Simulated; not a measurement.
## Te2Mo: equation of state with RPBE+D3(BJ)

Slab: Te2Mo, a slab with vacuum.

```xyz
6
Lattice="6.3616 0.0000 0.0000 0.0000 3.4804 0.0000 -0.0857 0.0000 36.1759" Properties=species:S:1:pos:R:3 pbc="T T T"
Te    2.6844    2.6103   19.5604
Te    3.5915    0.8701   16.6155
Te    5.8104    0.8701   20.1329
Te    0.4655    2.6103   16.0430
Mo    1.1110    0.8701   17.9963
Mo    5.1649    2.6103   18.1796
```

```
Program             : unnamed code
Task                : equation of state
Functional          : RPBE
Dispersion          : D3(BJ)
Potentials or basis : built-in PAW
Cutoff              : 420 eV
Density cutoff      : 1680 eV
k mesh              : 4 × 8 × 1
Occupations         : fermi-dirac, width 0.05 eV
Spin                : no spin polarisation
```

```yaml
Equilibrium_volume: "114.64 Å³/atom (rough: see the caveat)"
Bulk_modulus_at_fixed_shape_and_positions: 28 GPa (rough)
```

Energy against volume, from the lowest point:
```tsv
volume (Å³/atom)	energy (meV/atom)
125.485	0.00
128.155	37.59
130.825	80.83
133.495	129.02
136.165	181.55
138.835	237.86
141.505	297.46
```

All runs of the series together: 2.7 min on 2 threads of Arm Neoverse V1, on a shared host.

Caveat: the potentials were made for another functional, which shifts forces and pressure; the minimum lies near or beyond the end of the volumes run; the cell was scaled at fixed shape and fractional positions, which overstates the stiffness of a crystal with free parameters, most of all of layers and chains. Spin-orbit coupling is left out, which matters for the levels of Te.
